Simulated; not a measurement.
CoSi2: the effect of fixed moment

Crystal: CoSi2.

```
Co Si
1.0
     0.00000    2.67800    2.67800
     2.67800    0.00000    2.67800
     2.67800    2.67800    0.00000
Co Si
1 2
Direct
  0.00000 0.00000 0.00000
  0.75000 0.75000 0.75000
  0.25000 0.25000 0.25000
```

Alike in all runs:

- Program: an electronic-structure code
- Task: single point
- Functional: PBE
- Potentials or basis: built-in PAW
- Cutoff: 420 eV (not typed: the program's choice for these potentials)
- k mesh: 7 × 7 × 7
- Occupations: fermi-dirac, width 0.05 eV

Problem. One run gave: energy over the lowest run 338.4 meV/atom; pressure 10.0 GPa. Which fixed moment did it use?
A. 0
B. 2
C. 2.5
D. 1.5
E. 3

Solution. D.

| fixed moment | spin | starting moments | energy over the lowest run (meV/atom) | pressure (GPa) |
| --- | --- | --- | --- | --- |
| 0 | collinear spin, program default start | - | 0.0 | 0.4 |
| 0.5 | collinear spin, ferromagnetic start | [0.5, 0.0, 0.0] μB | 39.1 | 1.2 |
| 1 | collinear spin, ferromagnetic start | [1.0, 0.0, 0.0] μB | 156.2 | 4.8 |
| 1.5 | collinear spin, ferromagnetic start | [1.5, 0.0, 0.0] μB | 338.4 | 10.0 |
| 2 | collinear spin, ferromagnetic start | [2.0, 0.0, 0.0] μB | 540.2 | 14.5 |
| 2.5 | collinear spin, ferromagnetic start | [2.5, 0.0, 0.0] μB | 775.2 | 20.0 |
| 3 | collinear spin, ferromagnetic start | [3.0, 0.0, 0.0] μB | 1047.8 | 25.4 |
| 4 | collinear spin, ferromagnetic start | [4.0, 0.0, 0.0] μB | 1747.5 | 36.0 |

Caveats: the total moment is fixed, so each spin has its own Fermi level; the thresholds are loose for stress; the pressure on the cell as given is tens of GPa (some runs).

Time and hardware: 8 timed runs behind this (PBE single point; inputs of 3 atoms) needed 1.2 to 2.1 s of wall time each (median 1.6 s), on 2 threads of Arm Neoverse V1. Launch command: `dft run input.yaml --threads 2 --pin off --max-ram 5632MiB --backend cpu --events-out ev --progress --plain --runs-dir out`. The hosts were shared, so the times are rough. The program was a development build.
